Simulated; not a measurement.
BiBrO:

```
Bi Br O
1.0
     3.91600    0.00000    0.00000
     0.00000    3.91600    0.00000
     0.00000    0.00000    8.07700
Bi Br O
2 2 2
Cartesian
  1.9580 0.0000 6.8331
  0.0000 1.9580 1.2439
  1.9580 0.0000 2.8027
  0.0000 1.9580 5.2743
  1.9580 1.9580 0.0000
  0.0000 0.0000 0.0000
```

- Program: an electronic-structure code
- Task: single point
- Functional: PBEsol
- Potentials or basis: all-electron LAPW, scalar-relativistic
- Cutoff: 321 eV (chosen from the basis error)
- Basis error allowed: 0.001 eV/atom
- k mesh: 7 × 7 × 4
- Occupations: fermi-dirac, width 0.05 eV
- Spin: no spin polarisation

On this cell: pressure 0.0 GPa; largest force 0.158 eV/Å; band gap on the k mesh 2.08 eV, indirect (least direct gap 2.27 eV).

The same run follows on a disturbed copy (atoms moved at random, drawn with an rms of 0.05 Å):

```
Bi Br O
1.0
     3.91600    0.00000    0.00000
     0.00000    3.91600    0.00000
     0.00000    0.00000    8.07700
Bi Br O
2 2 2
Direct
  0.49895 0.99835 0.83958
  0.00931 0.50260 0.14946
  0.51307 0.99770 0.34601
  0.00121 0.49586 0.65251
  0.50133 0.50282 0.99471
  0.01812 0.00391 0.99955
```

What does the disturbed cell give?

The energy moves by +4.0 meV/atom; pressure -0.1 GPa; largest force 0.495 eV/Å; band gap on the k mesh 2.08 eV, indirect (least direct gap 2.28 eV).

Forces in eV/Å, atoms in the order of the input:
```
Bi   0.108  0.059  0.143
Bi  -0.039  0.008  0.234
Br  -0.064  0.028 -0.155
Br   0.098  0.046  0.056
O    0.301 -0.053 -0.003
O   -0.403 -0.088 -0.273
```

Stress tensor (GPa, compression positive):
```
-0.32 -0.01 -0.70
-0.01  0.10 -0.13
-0.70 -0.13  0.01
```

Caveats: spin-orbit coupling is left out, which as a rule narrows the gap of such compounds by several tenths of an eV; an odd mesh through Γ misses points on the zone boundary, where band edges often lie.

Cost: of two timed runs behind this (PBEsol single point; inputs of 6 atoms), the shorter needed 35 s of wall time and the longer 4.5 min, on 4 threads of Arm Neoverse V1. Launch command: `dft run input.yaml --threads 4 --pin off --max-ram 12288MiB --backend cpu --events-out ev --progress --plain --runs-dir out`. The hosts were shared, and the program was a development build.
